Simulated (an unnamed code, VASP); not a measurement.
**GaP: VASP beside the unnamed code**

INCAR

```
ALGO     = Normal         # electronic algorithm
EDIFF    = 1E-6           # SCF threshold, eV
EDIFFG   = -0.005         # ionic threshold
ENCUT    = 600            # plane-wave cutoff, eV
GGA      = PS             # functional
IBRION   = 2              # ionic algorithm
ISIF     = 3              # what is computed and relaxed
ISMEAR   = 0              # smearing method
LASPH    = True           # aspherical terms in the spheres
LCHARG   = False          # write CHGCAR
LREAL    = False          # projectors in reciprocal space
LWAVE    = False          # write WAVECAR
NELM     = 100            # most SCF steps
NSW      = 70             # ionic steps
PREC     = Accurate       # precision mode
SIGMA    = 0.02           # smearing width, eV
```

File KPOINTS:

```
k-points
0
Gamma
  8 8 8
```

Contents of POSCAR:

```
GaP
1.0
    0.0000000000      2.7525368068      2.7525368068
    2.7525368068      0.0000000000      2.7525368068
    2.7525368068      2.7525368068      0.0000000000
Ga P
1 1
Direct
    0.0000000000      0.0000000000      0.0000000000
    0.2500000000      0.2500000000      0.2500000000
```

Input for the unnamed code:

```yaml
crystal:
  lattice:
    - [0.0, 2.7525368068, 2.7525368068]
    - [2.7525368068, 0.0, 2.7525368068]
    - [2.7525368068, 2.7525368068, 0.0]
  atoms:
    - { symbol: Ga, position: [0.0, 0.0, 0.0] }
    - { symbol: P, position: [0.25, 0.25, 0.25] }
basis:
  ecutwfc: 420
kpoints:
  mp_grid: { grid: [8, 8, 8] }
hamiltonian:
  xc: pbesol
scf:
  occupations: { method: gaussian, width: 0.02 }
output:
  forces: true
  stress: true
  eigenvalues: true
relax:
  adjacent_minimum: "off"
  f_tol: 0.005
  max_steps: 50
  cell: { stress_tol: 0.05 }
```

Alike in both runs: task relaxation of cell and atoms; functional PBEsol; k mesh 8 × 8 × 8; occupations gaussian, width 0.02 eV; no spin polarisation.

|  | VASP | unnamed code |
| --- | --- | --- |
| version | VASP 6.6.1 | unnamed code |
| potentials or method | VASP PAW PBE potentials, release 64 (Ga_d, P) | scalar-relativistic, plane waves, PAW |
| plane-wave cutoff (eV) | 600 | 420 |
| valence electrons in the cell | 18 | 18 |

```csv
,VASP,unnamed code,unnamed code less VASP
"gap on the k mesh at the Fermi level, each at its own relaxed structure (eV)",1.50,1.50,-0.001
relaxed volume (Å³/atom),20.09,20.11,+0.018
relaxed cell length with the largest relative difference (Å),3.845,3.846,+0.0011
energy change over the relaxation (meV/atom),-7,-7,+0.3
```

Caveats: the PAW data sets were made with another functional, which shifts forces and pressure a little (VASP). A k mesh can miss the band edges. As with any semilocal functional, this PBEsol gap is likely too small.

Run times:

- unnamed code: 9 s of wall time on 1 thread (processor not recorded), started by `dft run input.yaml --threads 1 --pin off --max-ram 2560MiB --backend cpu --events-out ev --progress --plain --runs-dir out`.

Each run was timed once on a shared host, so it is rough. The unnamed code's time covers its whole relaxation, of 5 steps. The unnamed code was a development build.
